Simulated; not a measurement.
# AlPd: what changed settings do

The reference input for the program (plane-wave DFT with PAW):

```yaml
crystal:
  lattice:
    - [3.05052548, 0.0, 0.0]
    - [0.0, 3.05052548, 0.0]
    - [0.0, 0.0, 3.05052548]
  atoms:
    - { symbol: Al, position: [0.0, 0.0, 0.0] }
    - { symbol: Pd, position: [0.5, 0.5, 0.5] }
basis:
  ecutwfc: 420
kpoints:
  mp_grid: { grid: [8, 8, 8] }
hamiltonian:
  xc: pbe
scf:
  occupations: { method: gaussian, width: 0.1 }
output:
  forces: true
  stress: true
  eigenvalues: true
```

Command:

```bash
dft run input.yaml --threads 1 --pin off --max-ram 1331MiB --backend cpu --events-out ev --progress --plain --runs-dir out
```

The run converges in 6 SCF iterations on 35 irreducible k-points: pressure 4.02 GPa, no gap.

The inputs are trials, many of them unsound on purpose. Their numbers show the effect of the settings and aren't properties of the material. Each trial's input is given as a difference from the reference's; energies are extrapolated to zero smearing where there is one, and pressure is positive in compression.

Trial 1 (volume scaled):

```diff
 crystal:
   lattice:
-    - [3.05052548, 0.0, 0.0]
-    - [0.0, 3.05052548, 0.0]
-    - [0.0, 0.0, 3.05052548]
+    - [3.2416670418, 0.0, 0.0]
+    - [0.0, 3.2416670418, 0.0]
+    - [0.0, 0.0, 3.2416670418]
 scf:
-  occupations: { method: gaussian, width: 0.1 }
+  occupations: { method: gaussian, width: "0.005 Ry" }
```

How does this run end?

The run converges in 6 SCF iterations on 35 irreducible k-points: energy 146 meV per atom above the reference, pressure -16.54 GPa, no gap.

Trial 2:

```diff
 kpoints:
-  mp_grid: { grid: [8, 8, 8] }
+  mp_grid: { grid: [4, 4, 4] }
 hamiltonian:
-  xc: pbe
+  xc: blyp
+  hubbard: { sites: [{ species: Al, l: g, u_eff: 5.0 }] }
 scf:
-  occupations: { method: gaussian, width: 0.1 }
+  occupations: { method: gaussian, width: "0.02 Ry" }
+  mixing: { preconditioner: kerker }
+  convergence: { dr2_threshold: "1e-10 eV" }
+  max_iter: 71
```

What happens?

The program refuses the input:

```text
Error: YAML parse error: error: line 15 column 12: hamiltonian.hubbard: unknown variant `g`, expected one of `s`, `p`, `d`, `f`
```

Next try, with these keys changed back:

```diff
 hamiltonian:
-  hubbard: { sites: [{ species: Al, l: g, u_eff: 5.0 }] }
```

The run converges in 8 SCF iterations on 10 irreducible k-points: pressure 9.53 GPa, no gap.

Trial 3 (origin moved):

```diff
 crystal:
   atoms:
-    - { symbol: Al, position: [0.0, 0.0, 0.0] }
-    - { symbol: Pd, position: [0.5, 0.5, 0.5] }
+    - { symbol: Al, position: [0.835, 0.897, 0.535] }
+    - { symbol: Pd, position: [1.335, 1.397, 1.035] }
 kpoints:
-  mp_grid: { grid: [8, 8, 8] }
+  mp_grid: { grid: [1, 7, 4], shift: [0.32, 0.6, 0.69] }
 hamiltonian:
-  xc: pbe
+  xc: lda
+  hubbard: { sites: [{ species: Pd, l: d, u_eff: 7.9 }] }
 scf:
+  mixing: { ndim: 6, preconditioner: kerker }
+  initial_density: { chi_scale: 0, normalization: atom }
+  max_iter: 60
 output:
+  optics: { e_range: [0, 10], sigma: 0.2 }
```

How does this run end?

The run converges in 9 SCF iterations on 28 irreducible k-points: pressure -1.73 GPa, no gap. It warns that the count of filled bands differs between k-points; that optics were asked on partly filled bands; that the mesh lowers the symmetry. Under a U the state reached may not be the lowest.

Trial 4 (origin moved):

```diff
 crystal:
   atoms:
-    - { symbol: Al, position: [0.0, 0.0, 0.0] }
-    - { symbol: Pd, position: [0.5, 0.5, 0.5] }
+    - { symbol: Al, position: [0.929, 0.834, 0.419] }
+    - { symbol: Pd, position: [1.429, 1.334, 0.919] }
 kpoints:
-  mp_grid: { grid: [8, 8, 8] }
+  mp_grid: { grid: [6, 6, 6] }
```

How does this run end?

The run converges in 6 SCF iterations on 20 irreducible k-points: energy 15.6 meV per atom above the reference, pressure 4.10 GPa, no gap.

Trial 5 (origin moved):

```diff
 crystal:
   atoms:
-    - { symbol: Al, position: [0.0, 0.0, 0.0] }
-    - { symbol: Pd, position: [0.5, 0.5, 0.5] }
+    - { symbol: Al, position: [0.146, 0.17, 0.698] }
+    - { symbol: Pd, position: [0.646, 0.67, 1.198] }
 basis:
-  ecutwfc: 420
+  ecutwfc: 510
 kpoints:
-  mp_grid: { grid: [8, 8, 8] }
+  mp_grid: { grid: [2, 2, 9] }
 hamiltonian:
-  xc: pbe
+  xc: r2scan
+relax:
+  adjacent_minimum: "off"
+  f_tol: 0.005
+  max_steps: 10
```

How does this run end?

The relaxation ends after 1 step and 8 SCF iterations, 0.00 meV per atom in free energy under its start, at 14.19 Å³/atom: pressure 5.32 GPa, no gap. It warns that the SCF threshold is loose for the stress; that the mesh lowers the symmetry.

Trial 6:

```diff
 kpoints:
-  mp_grid: { grid: [8, 8, 8] }
+  mp_grid: { grid: [2, 2, 2] }
 hamiltonian:
+  hubbard: { sites: [{ species: Pd, l: d, u_eff: 6.5 }] }
 scf:
+  n_extra_bands: 20
+  algorithm: direct_min
+  max_iter: 20
```

How does this run end?

The run converges in 5 SCF iterations on 4 irreducible k-points: pressure 6.81 GPa, no gap. It warns that the count of filled bands differs between k-points.

Trial 7:

```diff
 basis:
+  precision: f64
 kpoints:
-  mp_grid: { grid: [8, 8, 8] }
+  mp_grid: { grid: [1, 1, 1], shift: [0.5, 0.5, 0] }
 scf:
+  max_iter: 8
+  convergence: { dr2_threshold: "1e-22 eV" }
+magnetization:
+  spin_polarized: true
+  initial_magnetization: 0.0
+  spin_locking: { lock_magnetization: hard }
```

How does this run end?

It warns that no starting moments were given. The run stops unconverged after 8 SCF iterations:

```text
Error: did not converge after 8 iterations: dr2 = 3.81e-3 (threshold 1.00e-22), under the density mixer `msr1`, which `scf.mixing.algorithm: auto` chose by the deck's other keys (type `scf.mixing.algorithm: msr1` to keep it); raise `scf.max_iter`, which need not help a stalled SCF …
```

Next try, with these keys changed back:

```diff
 scf:
-  max_iter: 8
-  convergence: { dr2_threshold: "1e-22 eV" }
+  max_iter: 76
```

The run converges in 36 SCF iterations on 1 irreducible k-point: energy 2.58 eV per atom above the reference, pressure 13.74 GPa, no gap, cell moment 0.00 μB. It warns that the state may be a saddle point, with a lower one beside it; that no starting moments were given; that the SCF threshold is loose for the stress.

Trial 8 (origin moved):

```diff
 crystal:
   atoms:
-    - { symbol: Al, position: [0.0, 0.0, 0.0] }
-    - { symbol: Pd, position: [0.5, 0.5, 0.5] }
+    - { symbol: Al, position: [0.233, 0.72, 0.687] }
+    - { symbol: Pd, position: [0.733, 1.22, 1.187] }
 kpoints:
-  mp_grid: { grid: [8, 8, 8] }
+  mp_grid: { grid: [6, 6, 6] }
+  band_path: { path: [[0, 0, 0], [0.5, 0, 0], [0.5, 0.5, 0.5]], npoints: 8 }
 hamiltonian:
-  xc: pbe
+  xc: pw92
+  hubbard:
+    sites: [{ species: Pd, l: d, u_eff: 0.66 }]
+    projectors: ortho-atomic
 scf:
+  convergence: { dr2_threshold: "1e-9 eV" }
```

What happens?

The run converges in 8 SCF iterations on 20 irreducible k-points: pressure -5.70 GPa, no gap. It warns that the count of filled bands differs between k-points; that the SCF threshold is loose for the stress.

Timing: 10 of the runs behind this (inputs of 2 atoms; 1 unconverged or failed) lasted 0.29 to 26 s of wall time each (median 0.96 s), on one thread (processor not recorded). Among them: BLYP single point, 0.48 s; PBE single point (4 runs), 0.55 to 1.6 s each; PBE+U single point, 1.1 s; r2SCAN relaxation, 2.6 s; LDA+U single point (2 runs), 0.96 to 26 s each. The times give a sense of scale, and aren't a controlled comparison. The program was a development build.
